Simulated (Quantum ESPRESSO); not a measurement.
# SiO2 (P3_221) in Quantum ESPRESSO: convergence with smearing width

Aim: find how far smearing width must go before the results for SiO2 settle, at PBE. This setting moves, with any that are tied to it; all else stays.

All numbers are computed with Quantum ESPRESSO 7.5; they aren't measurements. Logs are shortened: lines on timing, memory, paths and dates and some standing lists are left out, and cuts for length are marked.

## 1. The crystal as given

Symmetry: P3_221, No. 154, trigonal system. The conventional cell has a = 4.917 Å, b = 4.917 Å, c = 5.432 Å, α = 90.00°, β = 90.00°, γ = 120.00°. Si (site symmetry 2) has 4 O at 1.61 to 1.62 Å as nearest neighbours. O (site symmetry 1) has 2 Si at 1.61 to 1.62 Å as nearest neighbours.

The cell comes from a database or a generator and needn't be the stable form of this composition.

## 2. With smearing width 0.5 eV

pw.in reads:

```
&CONTROL
  calculation = 'scf'
  prefix = 'pwscf'
  outdir = './tmp'
  pseudo_dir = './pseudo'
  tprnfor = .true.
  tstress = .true.
  disk_io = 'nowf'
/
&SYSTEM
  ibrav = 0
  nat = 9
  ntyp = 2
  ecutwfc = 91
  nbnd = 33
  occupations = 'smearing'
  smearing = 'fd'
  degauss = 0.03674932
/
&ELECTRONS
  conv_thr = 1.8d-09
  electron_maxstep = 120
  mixing_beta = 0.5
/
ATOMIC_SPECIES
Si    28.0850 Si.upf
O     15.9990 O.upf
CELL_PARAMETERS angstrom
   4.9165578074    0.0000000000    0.0000000000
  -2.4582789037    4.2578639604    0.0000000000
   0.0000000000    0.0000000000    5.4316252501
ATOMIC_POSITIONS crystal
Si     0.4687982300    0.0000000000    0.6666666667
Si     0.5312017700    0.5312017700    0.0000000000
Si     0.0000000000    0.4687982300    0.3333333333
O      0.7314397900    0.1445383600    0.4521804000
O      0.8554616400    0.5869014300    0.1188470667
O      0.4130985700    0.2685602100    0.7855137333
O      0.2685602100    0.4130985700    0.2144862667
O      0.5869014300    0.8554616400    0.8811529333
O      0.1445383600    0.7314397900    0.5478196000
K_POINTS automatic
5 5 4 0 0 0
```

Potentials or basis: unnamed-code NC SR PBE.

The run is started by

```sh
$ OMP_NUM_THREADS=1 pw.x -in pw.in > pw.out
```

It took 2.5 min on 1 thread of Arm Neoverse V2, shared host; peak memory 0.23 GiB.

Results:

```
Free energy            : -3140.8468 eV
Pressure               : 5.7 GPa
Largest force          : 0.281 eV/Å
Band gap on the k mesh : 5.97 eV, indirect (least direct gap 6.26 eV)
```

## 3. With smearing width 0.3 eV

Edit pw.in of step 2 so:

```diff
@@ -17,3 +17,3 @@
   smearing = 'fd'
-  degauss = 0.03674932
+  degauss = 0.02204959
 /
```

Potentials or basis: unnamed-code NC SR PBE.

The run is started by

```sh
$ OMP_NUM_THREADS=1 pw.x -in pw.in > pw.out
```

Run time: 2.5 min. Hardware: 1 thread of Arm Neoverse V2, shared host; peak memory 0.23 GiB.

What came out:

* Free energy: -3140.8450 eV
* Pressure: 5.6 GPa
* Largest force: 0.280 eV/Å
* Band gap on the k mesh: 5.97 eV, indirect (least direct gap 6.26 eV)

## 4. With smearing width 0.2 eV

Edit pw.in of step 3 so:

```diff
@@ -17,3 +17,3 @@
   smearing = 'fd'
-  degauss = 0.02204959
+  degauss = 0.01469973
 /
```

The run is started by

```sh
$ OMP_NUM_THREADS=1 pw.x -in pw.in > pw.out
```

Wall time 2.5 min (1 thread of Arm Neoverse V2, shared host); peak memory 0.23 GiB.

What came out:

```yaml
Free_energy: -3140.8450 eV
Pressure: 5.6 GPa
Largest_force: 0.280 eV/Å
Band_gap_on_the_k_mesh: 5.97 eV, indirect (least direct gap 6.26 eV)
```

## 5. With smearing width 0.136 eV

Edit pw.in of step 4 so:

```diff
@@ -17,3 +17,3 @@
   smearing = 'fd'
-  degauss = 0.01469973
+  degauss = 0.00999582
 /
```

The run is started by

```sh
$ OMP_NUM_THREADS=1 pw.x -in pw.in > pw.out
```

Wall time 2.4 min (1 thread of Arm Neoverse V2, shared host); peak memory 0.23 GiB.

What came out:

```yaml
Free_energy: -3140.8450 eV
Pressure: 5.6 GPa
Largest_force: 0.280 eV/Å
Band_gap_on_the_k_mesh: 5.97 eV, indirect (least direct gap 6.26 eV)
```

## 6. With smearing width 0.1 eV

Edit pw.in of step 5 so:

```diff
@@ -17,3 +17,3 @@
   smearing = 'fd'
-  degauss = 0.00999582
+  degauss = 0.00734986
 /
```

Potentials or basis: unnamed-code NC SR PBE.

The run is started by

```sh
$ OMP_NUM_THREADS=1 pw.x -in pw.in > pw.out
```

Run time: 2.4 min. Hardware: 1 thread of Arm Neoverse V2, shared host; peak memory 0.23 GiB.

The run converged. Its results:

```yaml
Free_energy: -3140.8450 eV
Pressure: 5.6 GPa
Largest_force: 0.280 eV/Å
Band_gap_on_the_k_mesh: 5.97 eV, indirect (least direct gap 6.26 eV)
```

## 7. With smearing width 0.05 eV

Edit pw.in of step 6 so:

```diff
@@ -17,3 +17,3 @@
   smearing = 'fd'
-  degauss = 0.00734986
+  degauss = 0.00367493
 /
```

The run is started by

```sh
$ OMP_NUM_THREADS=1 pw.x -in pw.in > pw.out
```

Wall time 2.4 min (1 thread of Arm Neoverse V2, shared host); peak memory 0.23 GiB.

Results (log left out):

```
Free energy            : -3140.8450 eV
Pressure               : 5.6 GPa
Largest force          : 0.280 eV/Å
Band gap on the k mesh : 5.97 eV, indirect (least direct gap 6.26 eV)
```

## 8. With smearing width 0.025 eV

Edit pw.in of step 7 so:

```diff
@@ -17,3 +17,3 @@
   smearing = 'fd'
-  degauss = 0.00367493
+  degauss = 0.00183747
 /
```

The run is started by

```sh
$ OMP_NUM_THREADS=1 pw.x -in pw.in > pw.out
```

Run time: 2.5 min. Hardware: 1 thread of Arm Neoverse V2, shared host; peak memory 0.23 GiB.

Results (log left out):

- Free energy: -3140.8450 eV
- Pressure: 5.6 GPa
- Largest force: 0.280 eV/Å
- Band gap on the k mesh: 5.97 eV, indirect (least direct gap 6.26 eV)

## 9. With smearing width 0.01 eV

Edit pw.in of step 8 so:

```diff
@@ -17,3 +17,3 @@
   smearing = 'fd'
-  degauss = 0.00183747
+  degauss = 0.00073499
 /
```

Potentials or basis: unnamed-code NC SR PBE.

The run is started by

```sh
$ OMP_NUM_THREADS=1 pw.x -in pw.in > pw.out
```

pw.out:

```text
[... set-up lines left out ...]
     Self-consistent Calculation

     iteration #  1     ecut=    91.00 Ry     beta= 0.50
     Davidson diagonalization with overlap
     ethr =  1.00E-02,  avg # of iterations =  3.5

     total energy              =    -230.15054247 Ry
     estimated scf accuracy    <       2.35267224 Ry

     iteration #  2     ecut=    91.00 Ry     beta= 0.50
     Davidson diagonalization with overlap
     ethr =  4.90E-03,  avg # of iterations =  2.0

     total energy              =    -230.81549174 Ry
     estimated scf accuracy    <       0.23867432 Ry

     iteration #  3     ecut=    91.00 Ry     beta= 0.50
     Davidson diagonalization with overlap
     ethr =  4.97E-04,  avg # of iterations =  4.0

     total energy              =    -230.84326113 Ry
     estimated scf accuracy    <       0.02181440 Ry

     iteration #  4     ecut=    91.00 Ry     beta= 0.50
     Davidson diagonalization with overlap
     ethr =  4.54E-05,  avg # of iterations =  8.5

     total energy              =    -230.84672432 Ry
     estimated scf accuracy    <       0.01012650 Ry

     iteration #  5     ecut=    91.00 Ry     beta= 0.50
     Davidson diagonalization with overlap
     ethr =  2.11E-05,  avg # of iterations =  2.6

     total energy              =    -230.84769365 Ry
     estimated scf accuracy    <       0.00051004 Ry

     iteration #  6     ecut=    91.00 Ry     beta= 0.50
     Davidson diagonalization with overlap
     ethr =  1.06E-06,  avg # of iterations =  5.7

     total energy              =    -230.84784476 Ry
     estimated scf accuracy    <       0.00000579 Ry

     iteration #  7     ecut=    91.00 Ry     beta= 0.50
     Davidson diagonalization with overlap
     ethr =  1.21E-08,  avg # of iterations =  4.1

     total energy              =    -230.84784718 Ry
     estimated scf accuracy    <       0.00001338 Ry

     iteration #  8     ecut=    91.00 Ry     beta= 0.50
     Davidson diagonalization with overlap
     ethr =  1.21E-08,  avg # of iterations =  3.1

     total energy              =    -230.84785099 Ry
     estimated scf accuracy    <       0.00000138 Ry

     iteration #  9     ecut=    91.00 Ry     beta= 0.50
     Davidson diagonalization with overlap
     ethr =  2.88E-09,  avg # of iterations =  2.0

     total energy              =    -230.84785124 Ry
     estimated scf accuracy    <          2.8E-09 Ry

     iteration # 10     ecut=    91.00 Ry     beta= 0.50
     Davidson diagonalization with overlap
     ethr =  5.86E-12,  avg # of iterations =  5.0

     total energy              =    -230.84785124 Ry
     estimated scf accuracy    <          9.2E-09 Ry

     iteration # 11     ecut=    91.00 Ry     beta= 0.50
     Davidson diagonalization with overlap
     ethr =  5.86E-12,  avg # of iterations =  3.0

     End of self-consistent calculation

          k = 0.0000 0.0000 0.0000 ( 11221 PWs)   bands (ev):

   -16.8812 -15.3677 -15.3677 -14.7134 -14.6884 -14.6884  -5.7277  -5.7277
    -2.9153  -2.8896  -2.7065  -2.7065  -0.4313  -0.4313  -0.1883   0.0453
     1.0093   1.0093   1.0365   1.4813   1.4813   1.8037   2.1743   2.1743
     8.4360  11.7652  11.7652  12.2068  12.2068  13.4148  14.0818  14.6702
    15.0739

          k = 0.0000 0.0000 0.2263 ( 11227 PWs)   bands (ev):

   -16.7607 -15.9194 -14.9178 -14.7124 -14.7015 -14.6738  -6.5156  -4.6998
    -3.1440  -2.9922  -2.9563  -2.3302  -0.5012  -0.2061  -0.1116   0.2370
     0.7343   0.8941   0.9887   1.0099   1.4188   1.9533   2.2581   2.3867
     9.0313  11.5675  11.6963  11.7381  12.6586  13.2163  13.6599  14.6082
    14.6085

          k = 0.0000 0.0000-0.4526 ( 11288 PWs)   bands (ev):

   -16.4194 -16.4194 -14.7398 -14.7090 -14.7090 -14.6672  -6.8133  -3.7471
    -3.7471  -3.0760  -3.0760  -2.1275  -0.2138  -0.2138  -0.1402   0.4914
     0.4914   0.6761   0.6761   0.9656   1.2920   2.2676   2.2676   2.3888
    10.3786  10.3786  11.5246  12.1636  12.1636  13.1121  14.0498  14.0498
    14.1925

          k = 0.0000 0.2309 0.0000 ( 11223 PWs)   bands (ev):

   -16.7653 -15.4961 -15.3502 -14.7520 -14.7116 -14.6926  -5.7793  -5.4725
    -2.9478  -2.9280  -2.8456  -2.5006  -0.5914  -0.3486  -0.1523   0.2606
     0.6363   0.9584   1.0110   1.4117   1.4888   1.6816   2.2355   2.2891
     9.0297  11.7420  11.8115  12.2647  12.4177  13.4646  13.6616  14.4826
    14.8454

          k = 0.0000 0.2309 0.2263 ( 11241 PWs)   bands (ev):

   -16.6562 -15.8965 -15.0561 -14.7487 -14.7047 -14.6966  -6.2909  -4.7416
    -3.3669  -2.9411  -2.7265  -2.3693  -0.6112  -0.1800  -0.0997   0.1600
     0.4900   0.9744   1.0497   1.1364   1.5610   1.7655   2.1306   2.4466
     9.5102  11.6749  11.8632  11.9521  12.6524  13.0491  13.5079  14.0855
    14.9009

          k = 0.0000 0.2309-0.4526 ( 11244 PWs)   bands (ev):

   -16.3886 -16.2979 -14.9006 -14.7585 -14.7167 -14.6877  -6.5238  -4.0382
    -3.8142  -2.9442  -2.8741  -2.2083  -0.4330  -0.4135  -0.0343   0.3116
     0.4209   0.8609   0.9542   1.1295   1.3799   2.1104   2.1383   2.3446
    10.6308  10.7265  11.7387  12.1667  12.3476  13.0495  13.5646  13.9489
    14.4476
[... 59 lines left out ...]
   -16.3060 -15.9210 -15.4116 -14.7858 -14.7670 -14.7172  -5.7474  -4.6828
    -3.9067  -2.8575  -2.5803  -2.2468  -0.6703  -0.4523  -0.1746   0.3514
     0.5374   0.6719   1.1270   1.2314   1.5219   1.8485   2.0202   2.3132
    11.1422  11.6495  12.0770  12.4889  12.7884  13.0289  13.3163  13.6915
    14.0854

          k = 0.2000 0.5774-0.4526 ( 11262 PWs)   bands (ev):

   -16.3080 -15.8111 -15.5196 -14.8049 -14.7450 -14.7368  -5.5043  -4.8870
    -3.9908  -2.6931  -2.5642  -2.4487  -0.7567  -0.5035  -0.1020   0.4341
     0.5088   0.7351   1.4195   1.4495   1.6139   1.6739   1.8620   2.1074
    11.3403  12.0236  12.2443  12.3610  12.5678  12.9650  13.1178  13.6124
    13.9623

          k = 0.0000 0.2309-0.2263 ( 11241 PWs)   bands (ev):

   -16.6550 -15.9023 -15.0399 -14.7417 -14.7327 -14.6875  -6.2895  -4.7410
    -3.3645  -2.9344  -2.7097  -2.4102  -0.6399  -0.1934  -0.0910   0.2534
     0.5379   0.8898   1.0061   1.1578   1.5309   1.8098   2.1845   2.3896
     9.5306  11.5980  11.7672  11.9493  12.7276  13.0963  13.8064  14.0053
    14.7992

          k = 0.0000 0.4619-0.2263 ( 11257 PWs)   bands (ev):

   -16.4171 -15.9024 -15.3080 -14.7845 -14.7549 -14.7069  -5.8762  -4.7961
    -3.6273  -2.8813  -2.5965  -2.3388  -0.7117  -0.4396  -0.0174   0.2241
     0.5770   0.7560   0.9779   1.3480   1.5925   1.6705   2.1454   2.3200
    10.6350  11.6292  11.8674  12.4934  12.7627  12.9472  13.6191  13.7935
    14.3430

     the Fermi energy is     7.1351 ev

!    total energy              =    -230.84785124 Ry
     estimated scf accuracy    <          2.8E-10 Ry
     smearing contrib. (-TS)   =       0.00000000 Ry
     internal energy E=F+TS    =    -230.84785124 Ry

     The total energy is F=E-TS. E is the sum of the following terms:
     one-electron contribution =    -103.48419554 Ry
     hartree contribution      =      78.48067504 Ry
     xc contribution           =     -66.92475213 Ry
     ewald contribution        =    -138.91957861 Ry

     convergence has been achieved in  11 iterations

     Forces acting on atoms (cartesian axes, Ry/au):

     atom    1 type  1   force =     0.00170055    0.00000000    0.00000000
     atom    2 type  1   force =    -0.00085027   -0.00147272   -0.00000000
     atom    3 type  1   force =    -0.00085027    0.00147272   -0.00000000
     atom    4 type  2   force =     0.00496008   -0.00794295   -0.00556427
     atom    5 type  2   force =     0.00439875    0.00826703   -0.00556427
     atom    6 type  2   force =    -0.00935883   -0.00032408   -0.00556427
     atom    7 type  2   force =     0.00439875   -0.00826703    0.00556427
     atom    8 type  2   force =     0.00496008    0.00794295    0.00556427
     atom    9 type  2   force =    -0.00935883    0.00032408    0.00556427

     Total force =     0.026844     Total SCF correction =     0.000015

     Computing stress (Cartesian axis) and pressure

          total   stress  (Ry/bohr**3)                   (kbar)     P=       56.32
   0.00038688   0.00000000   0.00000000           56.91        0.00        0.00
   0.00000000   0.00038688   0.00000000            0.00       56.91        0.00
   0.00000000   0.00000000   0.00037480            0.00        0.00       55.13

=------------------------------------------------------------------------------=
   JOB DONE.
=------------------------------------------------------------------------------=
```

Run time: 2.5 min. Hardware: 1 thread of Arm Neoverse V2, shared host; peak memory 0.23 GiB.

What came out:

| Property | Result |
| --- | --- |
| Free energy | -3140.8450 eV |
| Pressure | 5.6 GPa |
| Largest force | 0.280 eV/Å |
| Band gap on the k mesh | 5.97 eV, indirect (least direct gap 6.26 eV) |

## 10. Summary

| smearing width | energy less the tightest run, at zero smearing (meV/atom) | SCF cycles | CPU time (s) | peak memory (GiB) |
| --- | --- | --- | --- | --- |
| 0.5 eV | 0.64 | 11 | 150 | 0.23 |
| 0.3 eV | 0.01 | 11 | 150 | 0.23 |
| 0.2 eV | 0.00 | 11 | 150 | 0.23 |
| 0.136 eV | 0.00 | 11 | 150 | 0.23 |
| 0.1 eV | 0.00 | 11 | 150 | 0.23 |
| 0.05 eV | 0.00 | 11 | 150 | 0.23 |
| 0.025 eV | 0.00 | 11 | 150 | 0.23 |
| 0.01 eV | 0.00 | 11 | 150 | 0.23 |

Against the tightest run, the energy stays within 1 meV/atom from 0.5 eV on. The tightest run that finished is the yardstick and may itself not be fully converged.

Caveats: an odd mesh through Γ misses points on the zone boundary, where band edges often lie.
